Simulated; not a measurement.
# VO2 (P-1): band structure with LDA+U

Aim: the band structure of VO2 with LDA+U.

All numbers are computed with an electronic-structure code; they aren't measurements. Logs are shortened: lines on timing, memory, paths and dates and some standing lists are left out, and cuts for length are marked.

**1. The structure**

The typed cell holds 12 atoms: a = 2.933 Å, b = 7.360 Å, c = 7.415 Å, α = 88.48°, β = 80.02°, γ = 81.12°.

The cell comes from a database or a generator and needn't be the stable form of this composition.

**2. Band structure, LDA+U, collinear spin, ferromagnetic start**

Contents of input.yaml:

```yaml
crystal:
  lattice:
    - [2.9329758316, 0.0, 0.0]
    - [1.1360450753, 7.2714389683, 0.0]
    - [1.2852847773, -0.0014234636, 7.3028941829]
  atoms:
    - { symbol: V, position: [0.332901, 0.818868, 0.481425], spin: 2.0 }
    - { symbol: V, position: [0.826388, 0.518521, 0.819471], spin: 2.0 }
    - { symbol: V, position: [0.173612, 0.481479, 0.180529], spin: 2.0 }
    - { symbol: V, position: [0.667099, 0.181132, 0.518575], spin: 2.0 }
    - { symbol: O, position: [0.214812, 0.63417, 0.94617] }
    - { symbol: O, position: [0.824, 0.946111, 0.366333] }
    - { symbol: O, position: [0.785188, 0.36583, 0.05383] }
    - { symbol: O, position: [0.176, 0.053889, 0.633667] }
    - { symbol: O, position: [0.130016, 0.296224, 0.380501] }
    - { symbol: O, position: [0.518604, 0.621017, 0.293706] }
    - { symbol: O, position: [0.481396, 0.378983, 0.706294] }
    - { symbol: O, position: [0.869984, 0.703776, 0.619499] }
hamiltonian:
  xc: lda
  pseudopotentials: { kind: paw }
  hubbard: { sites: [{ species: V, l: d, u_eff: 5.0 }] }
magnetization:
  spin_polarized: true
kpoints:
  mp_grid: { grid: [9, 4, 4] }
  band_path:
    path:
      - [[0.0, -0.5, 0.0], [0.0, 0.0, 0.0], [0.0, 0.0, 0.5]]
      - [[0.0, -0.5, 0.5], [0.0, 0.0, 0.0], [-0.5, 0.0, -0.5]]
      - [[-0.5, -0.5, -0.5], [0.0, 0.0, 0.0], [-0.5, 0.0, 0.0]]
      - [[-0.5, -0.5, 0.0], [0.0, 0.0, 0.0]]
    npoints: 10
scf:
  occupations: { method: fermi_dirac, width: 0.05 }
  n_extra_bands: 30
output:
  forces: true
  stress: true
  eigenvalues: true
  fatbands: true
```

Potentials or basis: built-in PAW.

Run with:

```bash
dft run input.yaml --threads 2 --pin off --max-ram 5120MiB --backend cpu --events-out ev --progress --plain --runs-dir out
```

What it wrote:

```text
Warning: RAYON_NUM_THREADS=2 ignored (pool sized by the plan → 2); use --threads N
V: projections on atomic orbitals take those of the free atom [Ne] 3s2 3p6 3d3 4s2, of charge +0.00 (hamiltonian.pseudopotentials.projection_atoms); the dataset's partial waves leave at most 5.8e-7 of an orbital's norm unspanned inside its sphere
O: projections on atomic orbitals take those of the free atom [He] 2s2 2p4, of charge +0.00 (hamiltonian.pseudopotentials.projection_atoms); the dataset's partial waves leave at most 1.9e-8 of an orbital's norm unspanned inside its sphere
scf.n_extra_bands = 30 over 50 filled bands (N_el = 100.0): the run solves 80 bands
Engine: dft, aarch64-unknown-linux-gnu
Pseudopotentials: kind: paw
Pseudopotential: V, paw, valence charge 13, recommended cutoff 420 eV (normal), V.paw
Pseudopotential: O, paw, valence charge 6, recommended cutoff 420 eV (normal), O.paw
Functional definition: SPW92
  exchange = slater_x
  correlation = pw_c
Crystal: 12 atoms, lattice volume = 155.748 Å³
Basis set: ecut = 420 eV, 3039 PW (Γ)
Bands: 80, of which v1, the nominal top of the filled ones, is band 50 counted from 1 (49 counted from 0)
Symmetry: 2 space group operations
Space group: P-1 (ITA 2), of the structure as read, at distance tolerance 5.4e-5 Å
Magnetic group: BNS 2.4 (UNI 4), of the structure as read, at distance tolerance 5.4e-5 Å
k-points: 74 of 144
Non-local potential: V, projectors of the file, l = 0: 3, l = 1: 2, l = 2: 3, l = 3: 1
Non-local potential: O, projectors of the file, l = 0: 2, l = 1: 2, l = 2: 1
PAW form: soft (Blöchl's): semilocal exchange-correlation on the pseudo side does not see the compensation charge
PAW frozen core: V, regenerated for the run's functional, and the local potential with it (the file was generated under x = pbe(κ = 0.804, μ = 0.2195149727645171), c = pbe(β = 0.06672455060314922))
PAW frozen core: O, regenerated for the run's functional, and the local potential with it (the file was generated under x = pbe(κ = 0.804, μ = 0.2195149727645171), c = pbe(β = 0.06672455060314922))
PAW one-centre angular grid: V, 590 points (default); XC on 64 Gauss nodes
PAW one-centre angular grid: O, 110 points (default); XC on 64 Gauss nodes
Initial density: superposition of atomic densities (chi_scale 0.1, normalization cell, long waves kept (reshape's long-wave potential 0.23 eV rms))
Starting moments: Σ|m| = 8 μB on 4 of 12 sites
Initial wavefunctions: pseudopotential atomic-orbital guess
Functional: x = slater, c = lda
SCF iter   1: F=—  HF=-15870.781674 eV  |F-HF|=—  |Δ(HF+E_count)|=         —  Δρ=4.94e-2 (↑4.29e-2 ↓4.94e-2)  dr2=6.49e0  dr2_m=1.92e0  M=4.000 μB ∫|m|=9.051 μB  β_m=0.30  ethr=3.10e-3  ⟨swp⟩=6.0  Hψ=44939  notcnv=0  defer=1119
preconditioner: auto → none  [metal: Δε(μ)=0.005 eV  Ē_g=13.399 eV  σ=0.050 eV  W_gap=0.03  n_scr=40 (ndim 8)  ℏωp=24.5 eV  f_vac=0.166  D(μ)=7.41/eV (n_scr^D=68)  sad-step TF]
SCF iter   2: F=—  HF=-15871.161412 eV  |F-HF|=—  |Δ(HF+E_count)|=   3.80e-1  Δρ=3.57e-2 (↑3.11e-2 ↓3.57e-2)  dr2=2.84e0  dr2_m=1.13e0  M=4.000 μB ∫|m|=8.405 μB  β_m=0.30  ethr=3.10e-3  ⟨swp⟩=2.0  Hψ=15272  notcnv=0  defer=2449
SCF iter   3: F=—  HF=-15871.183471 eV  |F-HF|=—  |Δ(HF+E_count)|=   2.21e-2  Δρ=2.61e-2 (↑2.61e-2 ↓2.27e-2)  dr2=1.06e0  dr2_m=6.34e-1  M=4.000 μB ∫|m|=8.399 μB  β_m=0.30  ethr=2.84e-3  ⟨swp⟩=2.2  Hψ=14943  notcnv=0  defer=2476
[... 58 lines left out ...]
SCF iter   3: F=-15873.372297 eV  HF=-15873.372297 eV  |F-HF|=2.00e-9  |Δ(HF+E_count)|=   1.99e-8  Δρ=1.21e-6 (↑1.21e-6 ↓4.30e-7)  dr2=4.34e-9  dr2_m=4.78e-10  M=4.000 μB ∫|m|=5.302 μB  ethr=6.71e-12  ⟨swp⟩=1.0  Hψ=33448  notcnv=0
SCF 3 converged in 3 iterations: F = -15873.372297 eV  dr2 = 4.34e-9
WARN: the run takes no state from an SCF along what the orbitals of the run's state read of its open shells (or to have them read: on a GPU, or by another smearing), with the run's symmetry operations kept: the memory left no room for the minimisation of its SCF, so that no field was tried
NSCF: frozen V_eff on 74 k-points
SCF converged after 39 iterations
Magnetization: 4.0000 μB (52.0000 up, 48.0000 down)
Absolute magnetization: 5.3018 μB (∫|ρ↑−ρ↓|, with the PAW one-centre terms)
Spin contamination: 0.1061 ħ² per cell (⟨S²⟩ above its minimum at these occupations)
Per-site moments (μB) at R_I (Å): [(0.8667122133492221, 0.7646508512382023), (0.8713084845563266, 0.7654892523889172), (0.8713084845563264, 0.7654892523889173), (0.8667122133492219, 0.7646508512382021), (-0.06670948442789251, 0.7845976706932366), (-0.06643450691178579, 0.7856815438091854), (-0.06670948442789251, 0.7845976706932367), (-0.06643450691178583, 0.7856815438091856), (-0.08014727279159249, 0.7646508512382021), (-0.08354172244673759, 0.7654892523889173), (-0.08354172244673756, 0.7654892523889172), (-0.08014727279159249, 0.7646508512382023)]
Free energy (F): -15873.372297 eV
Harris-Foulkes:  -15873.372297 eV  (|F-HF|=2.64e-9)
Internal energy: -15873.372297 eV  (E = F + TS)
E sigma→0 (E₀):  -15873.372297 eV
Entropy (-TS):   -0.000000 eV (-0.000 meV/atom)
Fermi energy:    6.123169 eV
--- Per-component energies (eV) ---
  E_band       = -1329.083774
  E_kinetic    = 2713.743237
  E_local      = -11938.929225  (includes V_loc(G=0)·N_el)
  E_nonlocal   = 212.515905
  E_hartree    = 5068.510667
  E_xc         = -1090.542513
  E_vxc        = -1396.491695  (∫ρ·V_xc dr)
  E_hubbard    = 15.600273  (on-site DFT+U / exact-exchange correction)
  E_vhub       = 0.210051  (the Hubbard potential's part of the band-sum identity)
  E_paw        = -5404.451195  (= ΣΔE_a)
  E_vpaw       = -1057.172124  (= ΣTr[D̂ρ^β])
  E_aug_tail   = 0.020781  (compensation charges beyond the density's cutoff)
  E_ewald      = -5452.000197
  E_core_change = 2.159971  (= ΣΔE_core)
  E_smearing   = -0.000000  (= −TS)
  E_closure    = -0.000000  (closes the sum)
  Σ components = -15873.372297   (vs F -15873.372297, Δ=0.00e0)
--- Forces (eV/Å), atoms counted from 1 ---
  atom   1  V     -0.17774253     0.11066674     0.05075648
  atom   2  V     -0.15132063    -0.04839807     0.09777544
  atom   3  V      0.15132063     0.04839807    -0.09777544
  atom   4  V      0.17774253    -0.11066674    -0.05075648
  atom   5  O     -0.04305130    -1.04510396    -0.24073659
  atom   6  O     -0.05945363    -0.22412074     1.04024476
  atom   7  O      0.04305130     1.04510396     0.24073659
  atom   8  O      0.05945363     0.22412074    -1.04024476
  atom   9  O     -0.20228765    -0.17468073     0.29389217
  atom  10  O     -0.22644518    -0.29313344    -0.16585112
  atom  11  O      0.22644518     0.29313344     0.16585112
  atom  12  O      0.20228765     0.17468073    -0.29389217
  max |Σ_I F_I| component: 2.78e-17 eV/Å
--- Stress (GPa, compression-positive) ---
      -13.916215      -0.957093       0.155469
       -0.957079     -11.817176      -0.079207
        0.155474      -0.079207     -11.823741
  P = ⅓ Tr σ = -12.5190 GPa (-125.190 kbar)
--- Band table (eV; the first three rows and the last of 148) ---
  k-point 0 ↑: bands = ["-59.7822", "-59.7694", "-59.7654", "-59.7533", "-34.1417", "-34.1260", "-34.1071", "-34.0925", "-33.7790", "-33.7674", "-33.6818", "-33.6774", "-33.6649", "-33.6487", "-33.6402", "-33.6319", "-12.6795", "-12.0812", "-11.6619", "-11.6573", "-11.0234", "-10.9868", "-10.8598", "-10.8465", "0.0321", "0.0488", "0.2000", "0.3635", "0.4037", "0.8180", "1.0938", "1.1307", "1.1823", "1.3503", "1.6690", "1.9094", "1.9178", "2.4317", "2.9012", "3.0383", "3.1966", "3.3733", "3.7344", "3.7809", "4.1634", "4.3228", "4.5336", "4.5958", "4.7406", "4.7436", "4.8106", "4.8140", "6.8058", "7.0912", "7.0993", "7.1171", "7.4298", "7.4559", "7.4629", "8.0443", "9.1396", "9.3769", "9.4123", "9.9880", "10.0160", "10.0887", "10.1227", "10.7960", "12.0527", "14.6638", "15.0097", "15.0610", "16.3412", "16.7051", "17.4548", "17.4735", "17.6669", "19.2464", "19.2920", "19.5369"]
  k-point 1 ↑: bands = ["-59.7821", "-59.7694", "-59.7654", "-59.7534", "-34.1415", "-34.1260", "-34.1070", "-34.0927", "-33.7777", "-33.7689", "-33.6819", "-33.6766", "-33.6643", "-33.6498", "-33.6407", "-33.6314", "-12.6202", "-12.2045", "-11.6595", "-11.6046", "-11.0189", "-10.9852", "-10.8546", "-10.8466", "-0.0675", "0.0008", "0.2589", "0.4190", "0.4734", "0.7249", "1.0492", "1.0871", "1.2195", "1.3525", "1.6236", "1.8544", "2.2914", "2.4803", "2.8687", "2.9241", "3.3420", "3.4838", "3.5192", "3.8802", "4.0633", "4.1608", "4.3177", "4.5301", "4.6491", "4.8071", "4.9761", "4.9943", "6.8317", "6.9500", "7.0935", "7.2142", "7.2516", "7.4803", "7.6789", "8.0184", "8.9586", "9.3871", "9.6457", "9.9749", "10.0302", "10.0834", "10.1317", "10.6841", "12.3287", "14.0408", "15.1928", "15.3362", "16.2534", "16.4731", "16.9531", "17.9078", "18.2572", "19.0030", "19.0746", "19.7387"]
  k-point 2 ↑: bands = ["-59.7821", "-59.7694", "-59.7653", "-59.7534", "-34.1414", "-34.1260", "-34.1070", "-34.0929", "-33.7756", "-33.7712", "-33.6820", "-33.6757", "-33.6636", "-33.6512", "-33.6412", "-33.6310", "-12.5066", "-12.3670", "-11.6575", "-11.5668", "-11.0188", "-10.9786", "-10.8491", "-10.8472", "-0.1292", "-0.0294", "0.2625", "0.4166", "0.6245", "0.6290", "1.0239", "1.0685", "1.2566", "1.3331", "1.5405", "1.9409", "2.4089", "2.6579", "2.8683", "2.8840", "3.3762", "3.4647", "3.6470", "3.7708", "3.8974", "4.0734", "4.1499", "4.4283", "4.7790", "4.7792", "5.0643", "5.0800", "6.8274", "6.9087", "7.0962", "7.1501", "7.2656", "7.5062", "7.8214", "7.9584", "8.8599", "9.3701", "9.8430", "9.9644", "10.0693", "10.0847", "10.1343", "10.5203", "12.9578", "13.2140", "15.5153", "15.5934", "15.9820", "16.0691", "16.9153", "18.4004", "18.5750", "18.6325", "19.0097", "19.8353"]
  k-point 73 ↓: bands = ["-58.6423", "-58.6394", "-58.6252", "-58.6222", "-33.5984", "-33.5830", "-33.5538", "-33.5399", "-32.5883", "-32.5781", "-32.5133", "-32.5035", "-32.3535", "-32.3272", "-32.3154", "-32.2862", "-11.4863", "-11.4278", "-11.3616", "-11.2431", "-11.1756", "-11.1618", "-11.1554", "-11.0925", "0.3402", "0.5875", "0.6108", "0.8940", "0.9423", "1.2962", "1.3442", "1.4343", "1.5064", "1.7177", "1.9606", "2.0175", "2.6379", "2.7681", "2.8303", "2.8688", "3.2399", "3.3306", "3.3923", "3.6545", "3.9085", "3.9309", "4.0862", "4.2536", "7.9821", "8.2897", "8.2993", "8.5099", "8.5578", "8.6009", "8.6378", "8.8186", "9.0423", "9.3071", "9.4619", "9.5156", "9.7964", "9.9259", "9.9788", "10.0698", "10.6123", "10.9619", "11.0627", "11.2738", "15.6508", "16.3512", "16.9785", "17.0802", "17.3867", "18.3431", "18.7057", "18.8711", "19.2614", "19.7920", "20.0667", "20.0991"]
Occupation matrices written to <dir>
```

It took 7.8 min on 2 threads of Arm Neoverse V1, shared host; peak memory 1.8 GiB.

What came out:

| Item | Value |
| --- | --- |
| Free energy | -15873.3723 eV |
| Pressure | -12.5 GPa |
| Largest force | 1.073 eV/Å |
| Band gap on the k mesh | 1.33 eV, indirect (least direct gap 1.43 eV) |
| Band gap along the path | 1.37 eV, indirect (least direct gap 1.43 eV) |
| Net moment | 4.00 μB per cell |
| Absolute moment | 5.30 μB per cell |
| Site moments | V +0.87; O -0.07, -0.08 μB |

Forces in eV/Å, atoms in the order of the input:
```
V   -0.178  0.111  0.051
V   -0.151 -0.048  0.098
V    0.151  0.048 -0.098
V    0.178 -0.111 -0.051
O   -0.043 -1.045 -0.241
O   -0.059 -0.224  1.040
O    0.043  1.045  0.241
O    0.059  0.224 -1.040
O   -0.202 -0.175  0.294
O   -0.226 -0.293 -0.166
O    0.226  0.293  0.166
O    0.202  0.175 -0.294
```

Levels at the corners of the path, in eV from the valence-band top:
Spin up:
```tsv
point	band 49	band 50	band 51	band 52	band 53	band 54	band 55	band 56
X	-0.75	-0.74	-0.55	-0.34	1.40	1.41	1.67	1.81
Γ	-0.70	-0.70	-0.63	-0.63	1.37	1.65	1.66	1.68
Y	-0.66	-0.66	-0.38	-0.36	1.39	1.47	1.66	1.71
L	-0.81	-0.67	-0.64	-0.12	1.49	1.53	1.55	1.61
Γ	-0.70	-0.70	-0.63	-0.63	1.37	1.65	1.66	1.68
Z	-0.96	-0.68	-0.57	-0.08	1.45	1.93	2.06	2.10
N	-1.08	-1.07	-0.34	-0.05	1.54	1.90	2.04	2.11
Γ	-0.70	-0.70	-0.63	-0.63	1.37	1.65	1.66	1.68
M	-0.82	-0.81	-0.39	-0.11	1.48	1.92	2.04	2.07
R	-1.33	-0.47	-0.40	-0.16	1.58	1.92	2.02	2.13
Γ	-0.70	-0.70	-0.63	-0.63	1.37	1.65	1.66	1.68
```
Spin down:
```
point  band 46  band 47  band 48  band 49  band 50  band 51
    X    -1.26    -0.84    -0.72     2.32     2.36     2.51
    Γ    -1.00    -0.93    -0.91     2.32     2.47     2.49
    Y    -1.26    -0.83    -0.72     2.37     2.37     2.49
    L    -1.28    -0.96    -0.75     2.41     2.44     2.44
    Γ    -1.00    -0.93    -0.91     2.32     2.47     2.49
    Z    -1.50    -1.37    -1.34     2.54     2.80     2.88
    N    -1.51    -1.37    -1.29     2.54     2.80     2.93
    Γ    -1.00    -0.93    -0.91     2.32     2.47     2.49
    M    -1.51    -1.41    -1.38     2.52     2.83     2.89
    R    -1.47    -1.36    -1.34     2.55     2.81     2.90
    Γ    -1.00    -0.93    -0.91     2.32     2.47     2.49
```

Eigenvalues of the final occupation matrices:
```csv
site,spin,trace,eigenvalues
site 1,1,2.13,0.19 0.26 0.31 0.39 0.98
site 1,2,0.97,0.09 0.14 0.16 0.26 0.32
site 2,1,2.13,0.19 0.27 0.31 0.39 0.98
site 2,2,0.97,0.09 0.14 0.16 0.26 0.32
site 3,1,2.13,0.19 0.27 0.31 0.39 0.98
site 3,2,0.97,0.09 0.14 0.16 0.26 0.32
site 4,1,2.13,0.19 0.26 0.31 0.39 0.98
site 4,2,0.97,0.09 0.14 0.16 0.26 0.32
```

Caveat: the magnetic or orbital state may not be the lowest; the pressure holds a Pulay correction of +0.9 GPa for the finite cutoff; the PAW data sets come from PBE, with cores solved anew for the run's functional, which leaves a small shift of forces and pressure; forces of over 1 eV/Å show positions far from the minimum, so gaps and moduli don't describe the material at rest.
